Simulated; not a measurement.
Crystal: CsGeI3.

```
CELL_PARAMETERS angstrom
4.35337 -4.22419 0.00000
4.35337 4.22419 0.00000
-0.32427 0.00000 6.11950
ATOMIC_POSITIONS crystal
Cs 0.91099 0.91099 0.58661
I 0.40881 0.91993 0.09324
I 0.91993 0.40881 0.09324
I 0.41162 0.41162 0.58077
Ge 0.37265 0.37265 0.13414
```

The cell comes from a database or a generator and needn't be the stable form of this composition.

```yaml
Program: an electronic-structure code
Task: single point
Functional: PBE
Potentials_or_basis: built-in PAW
Cutoff: "420 eV (not typed: the program's choice for these potentials)"
k_mesh: 5 × 5 × 5
Occupations: fermi-dirac, width 0.05 eV
Spin: no spin polarisation
```

On this cell: pressure 0.4 GPa; largest force 0.241 eV/Å; band gap on the k mesh 1.84 eV, direct.

The same run follows on a disturbed copy (atoms moved at random, drawn with an rms of 0.05 Å):

```xyz
5
Lattice="4.3534 -4.2242 0.0000 4.3534 4.2242 0.0000 -0.3243 0.0000 6.1195" Properties=species:S:1:pos:R:3 pbc="T T T"
Cs    7.7459    0.0260    3.5768
I     5.7806    2.0878    0.5634
I     5.7336   -2.1993    0.5395
I     3.4047    0.0079    3.5402
Ge    3.2116   -0.0268    0.7915
```

What changes?

The energy moves by -1.0 meV/atom; pressure 0.3 GPa; largest force 0.148 eV/Å; band gap on the k mesh 1.83 eV, direct.

Forces in eV/Å, atoms in the order of the input:
```
Cs  -0.005 -0.016  0.013
I   -0.067 -0.047 -0.028
I   -0.050  0.088 -0.017
I    0.003 -0.011  0.121
Ge   0.119 -0.013 -0.088
```

Stress tensor (GPa, compression positive):
```
 0.30 -0.03  0.09
-0.03  0.36 -0.02
 0.09 -0.02  0.26
```

Caveats: odd divisions of the mesh miss points on the zone boundary, where band edges often lie, so the gap on the mesh can be too wide; spin-orbit coupling is left out, which moves the levels of the heavy elements.

A k mesh can miss the band edges.

Of two timed runs behind this (PBE single point; inputs of 5 atoms), the shorter took 18 s of wall time and the longer 21 s, on 2 threads of AMD EPYC 7B13 (Zen 3). Launch command: `dft run input.yaml --threads 2 --pin off --max-ram 5120MiB --backend cpu --events-out ev --progress --plain --runs-dir out`. The hosts were shared with other jobs. The program was a development build.
